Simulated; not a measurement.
**SrB6: the cell at several levels of theory**

One table from this session's results is given with a row withheld; the runs are named, their logs left out.

The COD entry's cell or inner coordinates are ideal or old and differ from later refinements, so a difference from it is no clean test against experiment.

Code: an electronic-structure code. PAW datasets, plane waves, zero pressure. Spin-unpolarised throughout; all numbers are computed.

## The cell

The symmetry is Pm-3m (No. 221, cubic); a = 4.190 Å in the conventional setting, 10.51 Å³ an atom. Sr has 24 B at 3.09 Å; B has 5 B at 1.73–1.74 Å.

As a file:

```
Sr B
1.0
     4.19000    0.00000    0.00000
     0.00000    4.19000    0.00000
     0.00000    0.00000    4.19000
Sr B
1 6
Direct
  0.00000 0.00000 0.00000
  0.50000 0.50000 0.20700
  0.50000 0.50000 0.79300
  0.20700 0.50000 0.50000
  0.79300 0.50000 0.50000
  0.50000 0.20700 0.50000
  0.50000 0.79300 0.50000
```

The first run:

input.yaml

```yaml
crystal:
  lattice:
    - [4.19, 0.0, 0.0]
    - [0.0, 4.19, 0.0]
    - [0.0, 0.0, 4.19]
  atoms:
    - { symbol: Sr, position: [0.0, 0.0, 0.0] }
    - { symbol: B, position: [0.5, 0.5, 0.207] }
    - { symbol: B, position: [0.5, 0.5, 0.793] }
    - { symbol: B, position: [0.207, 0.5, 0.5] }
    - { symbol: B, position: [0.793, 0.5, 0.5] }
    - { symbol: B, position: [0.5, 0.207, 0.5] }
    - { symbol: B, position: [0.5, 0.793, 0.5] }
kpoints:
  mp_grid: { grid: [6, 6, 6] }
hamiltonian:
  xc: pbe
scf:
  occupations: { method: fermi_dirac, width: 0.02 }
relax:
  f_tol: 0.005
  cell: {}
```

Command:

```
$ dft run input.yaml --threads 4 --pin off --max-ram 9216MiB --backend cpu --events-out ev --progress --plain --runs-dir out
```

Among the steps run: PBE: cell and atoms; Relaxing with r2SCAN; Relaxation with PBEsol; Relaxation with LDA.

One of the session's tables, all rows but one given; the rest of the session is left out.

It belongs to the step «The cells side by side». 

| level | a (Å) | volume (Å³/atom) |
| --- | --- | --- |
| PBE | ? | ? |
| r2SCAN | 4.188 | 10.496 |
| PBEsol | 4.172 | 10.375 |
| LDA | 4.135 | 10.100 |

Q: Estimate the row for PBE from the others.

The run gave: a (Å): 4.196; volume (Å³/atom): 10.555. In the column «a (Å)» it is the highest.

What this shows: The first relaxation changed the volume by +0.4 % from the start. The volume runs from LDA (least) to PBE (most), a spread of 4.5 %, or 1.5 % in length if all axes shared it alike.

Wall time of the runs with 7 atoms in the input: PBE relaxation, 6.8 s; PBEsol relaxation, 7.4 s; LDA relaxation, 8.7 s; r2SCAN relaxation, 13 s. They ran on 4 threads of Intel Xeon at 2.5 GHz (Skylake/Cascade Lake). Each time covers all that its run computed. The hosts were shared, so the times are rough. The program was a development build.
